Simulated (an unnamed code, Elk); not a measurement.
# Band table of SrTe

```
Sr Te
1.0
     0.00000    3.35584    3.35584
     3.35584    0.00000    3.35584
     3.35584    3.35584    0.00000
Sr Te
1 1
Direct
  0.00000 0.00000 0.00000
  0.50000 0.50000 0.50000
```

Atoms are numbered in the order listed.

The cell is the one relaxed in the Materials Project (mp-1958), not relaxed further here; entries there can be hypothetical.

No spin–orbit coupling, which matters for the heavy atoms here.

These are results of DFT, PBE, all-electron APW+lo, Dirac cores, scalar-relativistic bands in Elk 11.2.3 with local patches, not measurements.

Sampling and basis: a Γ-centred 6×6×6 k mesh, Fermi–Dirac smearing of 0.0272 eV, R·Kmax = 8 on the mean sphere radius, lmax = 10, no spin polarisation; local orbitals for empty d or f shells were added to the species files; the unnamed code's LAPW agrees with Elk's plain run of this crystal within 0.15 eV in the gap (where the two part, Elk's levels and gaps are left out).

Path points, in fractions of the reciprocal vectors: Γ (0.000, 0.000, 0.000), X (0.500, 0.000, 0.500), U (0.625, 0.250, 0.625), K (0.375, 0.375, 0.750), L (0.500, 0.500, 0.500), W (0.500, 0.250, 0.750). Levels in eV from the valence-band top; bands 7 to 23, counted from the lowest band of the run. The gap is 1.78 eV, indirect from Γ to X (0.5, 0, 0.5).

```
# k(1/Å) point b7 b8 b9 b10 b11 b12 b13 b14 b15 b16 b17 b18 b19 b20 b21 b22 b23
0.000 Γ -16.66 -16.66 -16.66 -9.90 0.00 0.00 0.00 2.77 3.32 3.32 3.32 3.94 3.94 7.51 11.79 11.79 11.79
0.045 - -16.66 -16.66 -16.66 -9.90 -0.05 -0.01 -0.01 2.80 3.31 3.34 3.34 3.94 3.97 7.53 11.60 11.60 11.70
0.089 - -16.67 -16.66 -16.66 -9.89 -0.18 -0.03 -0.03 2.91 3.26 3.40 3.40 3.95 4.08 7.61 11.32 11.32 11.45
0.134 - -16.67 -16.66 -16.66 -9.87 -0.37 -0.07 -0.07 3.03 3.20 3.50 3.50 3.97 4.28 7.74 11.03 11.03 11.08
0.178 - -16.67 -16.67 -16.67 -9.84 -0.58 -0.12 -0.12 3.11 3.16 3.64 3.64 4.00 4.56 7.91 10.66 10.74 10.74
0.223 - -16.68 -16.67 -16.67 -9.81 -0.81 -0.17 -0.17 3.01 3.27 3.80 3.80 4.03 4.92 8.11 10.21 10.46 10.46
0.267 - -16.68 -16.67 -16.67 -9.78 -1.03 -0.23 -0.23 2.90 3.38 3.99 3.99 4.07 5.32 8.34 9.74 10.20 10.20
0.312 - -16.69 -16.67 -16.67 -9.74 -1.24 -0.29 -0.29 2.78 3.48 4.12 4.21 4.21 5.76 8.60 9.28 9.95 9.95
0.357 - -16.69 -16.67 -16.67 -9.70 -1.42 -0.35 -0.35 2.67 3.58 4.17 4.44 4.44 6.21 8.83 8.88 9.73 9.73
0.401 - -16.70 -16.68 -16.68 -9.66 -1.59 -0.40 -0.40 2.55 3.67 4.23 4.67 4.67 6.64 8.42 9.16 9.53 9.53
0.446 - -16.71 -16.68 -16.68 -9.62 -1.72 -0.46 -0.46 2.44 3.77 4.29 4.91 4.91 6.99 8.08 9.36 9.36 9.45
0.490 - -16.71 -16.68 -16.68 -9.59 -1.83 -0.50 -0.50 2.33 3.87 4.36 5.15 5.15 7.10 8.00 9.22 9.22 9.73
0.535 - -16.72 -16.68 -16.68 -9.56 -1.91 -0.55 -0.55 2.23 3.95 4.43 5.37 5.37 6.92 8.19 9.14 9.14 10.01
0.580 - -16.72 -16.68 -16.68 -9.54 -1.96 -0.59 -0.59 2.14 4.02 4.49 5.58 5.58 6.65 8.44 9.11 9.11 10.25
0.624 - -16.73 -16.69 -16.69 -9.52 -1.99 -0.62 -0.62 2.06 4.07 4.56 5.75 5.75 6.40 8.62 9.15 9.15 10.47
0.669 - -16.73 -16.69 -16.69 -9.50 -2.00 -0.65 -0.65 1.99 4.09 4.62 5.88 5.88 6.21 8.72 9.25 9.25 10.66
0.713 - -16.73 -16.69 -16.69 -9.49 -2.00 -0.67 -0.67 1.93 4.07 4.67 5.98 5.98 6.09 8.74 9.43 9.43 10.81
0.758 - -16.74 -16.69 -16.69 -9.48 -1.98 -0.69 -0.69 1.87 4.02 4.72 6.02 6.05 6.05 8.71 9.66 9.66 10.93
0.802 - -16.74 -16.69 -16.69 -9.48 -1.96 -0.70 -0.70 1.83 3.96 4.76 6.00 6.09 6.09 8.64 9.93 9.93 11.01
0.847 - -16.74 -16.69 -16.69 -9.48 -1.94 -0.71 -0.71 1.80 3.89 4.79 6.01 6.11 6.11 8.58 10.23 10.23 11.07
0.892 - -16.74 -16.69 -16.69 -9.48 -1.93 -0.72 -0.72 1.79 3.85 4.81 6.02 6.12 6.12 8.52 10.49 10.49 11.11
0.936 X -16.74 -16.70 -16.70 -9.48 -1.92 -0.72 -0.72 1.78 3.83 4.82 6.03 6.13 6.13 8.51 10.62 10.62 11.12
0.978 - -16.74 -16.70 -16.69 -9.47 -1.92 -0.74 -0.72 1.81 3.86 4.83 6.02 6.12 6.12 8.49 10.53 10.61 11.18
1.019 - -16.74 -16.70 -16.69 -9.47 -1.91 -0.82 -0.74 1.88 3.93 4.88 6.02 6.09 6.09 8.46 10.35 10.60 11.32
1.060 - -16.74 -16.70 -16.69 -9.46 -1.89 -0.93 -0.76 1.98 4.04 4.95 6.00 6.03 6.05 8.41 10.13 10.57 11.18
1.102 - -16.74 -16.70 -16.69 -9.45 -1.87 -1.07 -0.78 2.12 4.19 5.06 5.96 5.98 5.99 8.36 9.88 10.53 11.00
1.143 - -16.74 -16.71 -16.69 -9.44 -1.85 -1.23 -0.81 2.28 4.37 5.19 5.87 5.91 5.97 8.30 9.63 10.46 10.85
1.184 - -16.73 -16.71 -16.69 -9.42 -1.81 -1.38 -0.85 2.45 4.55 5.35 5.76 5.82 5.96 8.24 9.37 10.38 10.73
1.226 - -16.73 -16.72 -16.69 -9.41 -1.77 -1.54 -0.88 2.64 4.73 5.53 5.64 5.72 5.98 8.20 9.11 10.25 10.64
1.267 U -16.73 -16.72 -16.68 -9.39 -1.73 -1.69 -0.92 2.84 4.87 5.50 5.60 5.73 6.03 8.17 8.85 10.10 10.57
1.311 - -16.73 -16.72 -16.68 -9.39 -1.76 -1.68 -0.94 2.93 4.88 5.34 5.67 5.77 6.11 8.17 8.78 9.97 10.59
1.355 - -16.73 -16.72 -16.69 -9.38 -1.81 -1.64 -0.98 3.05 4.86 5.14 5.75 5.79 6.29 8.18 8.71 9.76 10.65
1.399 - -16.73 -16.72 -16.69 -9.38 -1.85 -1.60 -1.03 3.21 4.75 4.98 5.74 5.86 6.52 8.19 8.64 9.50 10.72
1.444 - -16.73 -16.71 -16.69 -9.38 -1.89 -1.55 -1.09 3.39 4.55 4.91 5.73 5.92 6.76 8.19 8.60 9.24 10.77
1.488 - -16.73 -16.71 -16.69 -9.37 -1.91 -1.50 -1.14 3.60 4.31 4.88 5.72 5.97 6.99 8.17 8.60 9.00 10.82
1.532 - -16.73 -16.71 -16.69 -9.37 -1.92 -1.47 -1.18 3.83 4.07 4.87 5.71 5.99 7.13 8.13 8.64 8.83 10.84
1.576 - -16.73 -16.71 -16.69 -9.37 -1.92 -1.47 -1.18 3.83 4.07 4.87 5.71 5.99 7.13 8.13 8.64 8.83 10.84
1.620 - -16.73 -16.71 -16.69 -9.37 -1.91 -1.50 -1.14 3.60 4.31 4.88 5.72 5.97 6.99 8.17 8.60 9.00 10.82
1.664 - -16.73 -16.71 -16.69 -9.38 -1.89 -1.55 -1.09 3.39 4.55 4.91 5.73 5.92 6.76 8.19 8.60 9.24 10.77
1.708 - -16.73 -16.72 -16.69 -9.38 -1.85 -1.60 -1.03 3.21 4.75 4.98 5.74 5.86 6.52 8.19 8.64 9.50 10.72
1.752 - -16.73 -16.72 -16.69 -9.38 -1.81 -1.64 -0.98 3.05 4.86 5.14 5.75 5.79 6.29 8.18 8.71 9.76 10.65
1.796 - -16.73 -16.72 -16.68 -9.39 -1.76 -1.68 -0.94 2.93 4.88 5.34 5.67 5.77 6.11 8.17 8.78 9.97 10.59
1.840 K -16.73 -16.72 -16.68 -9.39 -1.73 -1.69 -0.92 2.84 4.87 5.50 5.60 5.73 6.03 8.17 8.85 10.10 10.57
1.886 - -16.73 -16.72 -16.68 -9.38 -1.84 -1.67 -0.95 3.08 4.96 5.34 5.47 5.96 6.13 8.15 8.60 9.88 10.52
1.931 - -16.73 -16.72 -16.68 -9.37 -1.97 -1.61 -0.98 3.33 4.97 5.17 5.32 6.22 6.25 8.15 8.40 9.63 10.50
1.976 - -16.74 -16.72 -16.68 -9.36 -2.08 -1.54 -1.01 3.60 4.94 5.00 5.17 6.33 6.49 8.17 8.29 9.34 10.50
2.021 - -16.74 -16.71 -16.68 -9.36 -2.16 -1.46 -1.02 3.88 4.83 4.87 5.02 6.31 6.78 8.20 8.28 9.02 10.53
2.066 - -16.74 -16.71 -16.67 -9.36 -2.22 -1.38 -1.03 4.18 4.65 4.78 4.86 6.18 7.08 8.25 8.36 8.67 10.57
2.111 - -16.74 -16.70 -16.67 -9.38 -2.24 -1.29 -1.02 4.49 4.49 4.68 4.71 5.99 7.39 8.31 8.32 8.45 10.64
2.156 - -16.74 -16.70 -16.67 -9.40 -2.24 -1.20 -1.01 4.32 4.56 4.57 4.80 5.75 7.68 7.97 8.39 8.49 10.71
2.201 - -16.74 -16.70 -16.67 -9.42 -2.20 -1.10 -0.98 4.17 4.41 4.46 5.11 5.50 7.54 8.06 8.44 8.48 10.80
2.247 - -16.74 -16.69 -16.67 -9.46 -2.14 -1.00 -0.94 4.03 4.27 4.34 5.23 5.41 7.18 8.31 8.38 8.58 10.90
2.292 - -16.73 -16.69 -16.66 -9.49 -2.05 -0.89 -0.89 3.90 4.14 4.22 5.00 5.63 6.81 8.17 8.68 8.71 11.01
2.337 - -16.73 -16.68 -16.66 -9.54 -1.93 -0.82 -0.78 3.78 4.01 4.10 4.77 5.76 6.45 8.09 8.77 9.04 10.92
2.382 - -16.72 -16.68 -16.66 -9.58 -1.78 -0.75 -0.67 3.67 3.90 3.98 4.56 5.74 6.09 8.15 8.84 9.38 10.59
2.427 - -16.71 -16.68 -16.66 -9.63 -1.61 -0.67 -0.57 3.58 3.79 3.85 4.38 5.58 5.75 8.35 8.84 9.71 10.36
2.472 - -16.71 -16.67 -16.66 -9.68 -1.42 -0.58 -0.47 3.51 3.69 3.72 4.22 5.31 5.42 8.66 8.74 10.04 10.26
2.517 - -16.70 -16.67 -16.66 -9.72 -1.22 -0.48 -0.37 3.45 3.58 3.61 4.08 5.01 5.12 8.57 9.03 10.30 10.36
2.563 - -16.69 -16.67 -16.66 -9.77 -1.00 -0.38 -0.28 3.40 3.45 3.53 3.95 4.69 4.84 8.34 9.45 10.42 10.67
2.608 - -16.68 -16.67 -16.66 -9.81 -0.77 -0.29 -0.20 3.32 3.37 3.47 3.82 4.42 4.58 8.12 9.89 10.61 10.96
2.653 - -16.68 -16.67 -16.66 -9.84 -0.55 -0.20 -0.13 3.19 3.34 3.41 3.67 4.20 4.36 7.92 10.33 10.83 11.22
2.698 - -16.67 -16.66 -16.66 -9.87 -0.34 -0.12 -0.07 3.05 3.33 3.37 3.53 4.07 4.18 7.74 10.77 11.07 11.45
2.743 - -16.67 -16.66 -16.66 -9.89 -0.16 -0.05 -0.03 2.91 3.32 3.34 3.41 3.99 4.05 7.61 11.18 11.33 11.64
2.788 - -16.66 -16.66 -16.66 -9.90 -0.04 -0.01 -0.01 2.81 3.32 3.33 3.34 3.95 3.96 7.53 11.56 11.60 11.75
2.833 Γ -16.66 -16.66 -16.66 -9.90 0.00 0.00 0.00 2.77 3.32 3.32 3.32 3.94 3.94 7.51 11.79 11.79 11.79
2.876 - -16.66 -16.66 -16.66 -9.90 -0.04 -0.01 -0.01 2.80 3.33 3.33 3.33 3.95 3.95 7.53 11.55 11.70 11.70
2.919 - -16.67 -16.66 -16.66 -9.89 -0.14 -0.04 -0.04 2.90 3.35 3.36 3.36 4.01 4.01 7.60 11.20 11.50 11.50
2.961 - -16.67 -16.66 -16.66 -9.87 -0.30 -0.09 -0.09 3.01 3.41 3.41 3.42 4.10 4.10 7.72 10.83 11.27 11.27
3.004 - -16.68 -16.66 -16.66 -9.85 -0.49 -0.16 -0.16 3.09 3.47 3.47 3.57 4.22 4.22 7.87 10.46 11.00 11.00
3.047 - -16.68 -16.66 -16.66 -9.82 -0.71 -0.23 -0.23 3.13 3.54 3.54 3.79 4.37 4.37 8.06 10.10 10.73 10.73
3.089 - -16.69 -16.66 -16.66 -9.78 -0.93 -0.31 -0.31 3.15 3.63 3.63 4.06 4.55 4.55 8.25 9.78 10.43 10.43
3.132 - -16.70 -16.66 -16.66 -9.74 -1.15 -0.40 -0.40 3.17 3.73 3.73 4.35 4.76 4.76 8.41 9.55 10.13 10.13
3.175 - -16.71 -16.67 -16.67 -9.69 -1.37 -0.49 -0.49 3.19 3.85 3.85 4.65 4.98 4.98 8.45 9.48 9.82 9.82
3.217 - -16.72 -16.67 -16.67 -9.65 -1.58 -0.58 -0.58 3.22 3.97 3.97 4.93 5.21 5.21 8.34 9.52 9.52 9.63
3.260 - -16.73 -16.67 -16.67 -9.60 -1.79 -0.66 -0.66 3.26 4.11 4.11 5.19 5.45 5.45 8.17 9.21 9.21 9.89
3.303 - -16.74 -16.67 -16.67 -9.55 -1.97 -0.74 -0.74 3.31 4.25 4.25 5.41 5.70 5.70 8.02 8.91 8.91 10.21
3.345 - -16.74 -16.67 -16.67 -9.50 -2.15 -0.81 -0.81 3.37 4.41 4.41 5.55 5.95 5.95 7.95 8.63 8.63 10.53
3.388 - -16.75 -16.67 -16.67 -9.45 -2.30 -0.87 -0.87 3.45 4.57 4.57 5.60 6.18 6.18 7.99 8.36 8.36 10.85
3.431 - -16.76 -16.67 -16.67 -9.41 -2.43 -0.92 -0.92 3.53 4.74 4.74 5.57 6.39 6.39 8.11 8.12 8.12 11.15
3.473 - -16.77 -16.67 -16.67 -9.38 -2.54 -0.97 -0.97 3.62 4.91 4.91 5.48 6.55 6.55 7.93 7.93 8.30 11.18
3.516 - -16.77 -16.67 -16.67 -9.35 -2.63 -1.01 -1.01 3.71 5.07 5.07 5.37 6.65 6.65 7.81 7.81 8.51 11.00
3.559 - -16.78 -16.67 -16.67 -9.33 -2.70 -1.03 -1.03 3.78 5.20 5.20 5.26 6.68 6.68 7.76 7.76 8.71 10.86
3.601 - -16.78 -16.67 -16.67 -9.31 -2.73 -1.05 -1.05 3.84 5.18 5.30 5.30 6.65 6.65 7.76 7.76 8.85 10.76
3.644 L -16.78 -16.67 -16.67 -9.31 -2.75 -1.05 -1.05 3.86 5.15 5.34 5.34 6.64 6.64 7.76 7.76 8.91 10.73
3.688 - -16.78 -16.67 -16.67 -9.31 -2.74 -1.06 -1.05 3.87 5.13 5.34 5.34 6.64 6.64 7.77 7.78 8.87 10.73
3.732 - -16.78 -16.67 -16.67 -9.31 -2.72 -1.08 -1.05 3.89 5.04 5.34 5.36 6.62 6.63 7.79 7.82 8.77 10.76
3.776 - -16.77 -16.67 -16.67 -9.31 -2.68 -1.11 -1.05 3.91 4.92 5.36 5.39 6.57 6.63 7.82 7.89 8.67 10.79
3.821 - -16.77 -16.68 -16.67 -9.32 -2.63 -1.14 -1.04 3.94 4.76 5.40 5.44 6.47 6.62 7.87 7.97 8.59 10.81
3.865 - -16.77 -16.68 -16.67 -9.33 -2.56 -1.19 -1.04 3.96 4.60 5.44 5.51 6.32 6.60 7.95 8.05 8.55 10.83
3.909 - -16.76 -16.69 -16.67 -9.33 -2.48 -1.23 -1.04 3.98 4.44 5.49 5.58 6.14 6.61 8.05 8.09 8.58 10.83
3.953 - -16.76 -16.69 -16.68 -9.34 -2.39 -1.28 -1.05 3.98 4.29 5.52 5.65 5.96 6.63 8.11 8.16 8.63 10.82
3.997 - -16.75 -16.70 -16.68 -9.35 -2.29 -1.33 -1.06 3.99 4.16 5.47 5.70 5.85 6.70 8.12 8.29 8.70 10.80
4.041 - -16.75 -16.70 -16.68 -9.36 -2.18 -1.38 -1.09 3.98 4.06 5.31 5.72 5.86 6.81 8.12 8.42 8.75 10.79
4.085 - -16.74 -16.71 -16.69 -9.36 -2.07 -1.42 -1.12 3.97 3.98 5.11 5.73 5.91 6.95 8.12 8.54 8.79 10.79
4.130 - -16.74 -16.71 -16.69 -9.37 -1.95 -1.46 -1.17 3.93 3.97 4.91 5.71 5.98 7.11 8.12 8.64 8.80 10.83
4.174 - -16.73 -16.71 -16.69 -9.38 -1.83 -1.48 -1.23 3.91 3.96 4.73 5.69 6.04 7.27 8.12 8.71 8.79 10.92
4.218 - -16.72 -16.72 -16.70 -9.38 -1.72 -1.50 -1.31 3.92 3.95 4.58 5.68 6.09 7.41 8.13 8.75 8.78 11.09
4.262 - -16.72 -16.72 -16.70 -9.38 -1.60 -1.52 -1.39 3.93 3.95 4.47 5.67 6.13 7.50 8.13 8.76 8.77 11.32
4.306 W -16.72 -16.72 -16.70 -9.38 -1.52 -1.52 -1.46 3.94 3.94 4.43 5.66 6.14 7.54 8.13 8.76 8.76 11.59
4.349 - -16.72 -16.71 -16.70 -9.38 -1.59 -1.45 -1.45 3.65 4.24 4.42 5.66 6.14 7.31 8.36 8.64 8.90 11.50
4.391 - -16.72 -16.71 -16.70 -9.39 -1.66 -1.41 -1.36 3.36 4.41 4.54 5.67 6.14 6.93 8.54 8.75 9.05 11.41
4.434 - -16.73 -16.71 -16.70 -9.40 -1.71 -1.35 -1.28 3.09 4.38 4.83 5.66 6.14 6.56 8.46 9.15 9.22 11.34
4.476 - -16.73 -16.71 -16.70 -9.41 -1.76 -1.27 -1.18 2.83 4.34 5.11 5.63 6.13 6.25 8.40 9.40 9.52 11.28
4.519 - -16.73 -16.70 -16.70 -9.42 -1.80 -1.18 -1.09 2.58 4.29 5.37 5.51 6.06 6.13 8.37 9.58 9.84 11.24
4.561 - -16.74 -16.70 -16.70 -9.44 -1.84 -1.07 -1.00 2.36 4.21 5.32 5.60 6.00 6.13 8.37 9.78 10.11 11.23
4.604 - -16.74 -16.70 -16.70 -9.45 -1.87 -0.97 -0.91 2.17 4.12 5.13 5.79 5.99 6.13 8.39 9.98 10.32 11.25
4.646 - -16.74 -16.70 -16.70 -9.46 -1.89 -0.87 -0.83 2.01 4.02 4.98 5.94 6.00 6.13 8.42 10.18 10.46 11.32
4.689 - -16.74 -16.70 -16.70 -9.47 -1.91 -0.79 -0.77 1.88 3.93 4.89 6.02 6.04 6.13 8.46 10.37 10.55 11.33
4.732 - -16.74 -16.70 -16.70 -9.47 -1.92 -0.74 -0.73 1.81 3.86 4.83 6.02 6.11 6.13 8.49 10.54 10.60 11.19
4.774 X -16.74 -16.70 -16.70 -9.48 -1.92 -0.72 -0.72 1.78 3.83 4.82 6.03 6.13 6.13 8.51 10.62 10.62 11.12
```

Wall-clock times with 2 atoms in the input: unnamed code, 15 s on one thread (processor not recorded). Time covers all that its run computed. Some hosts were shared, so the times are rough. The unnamed code was a development build.
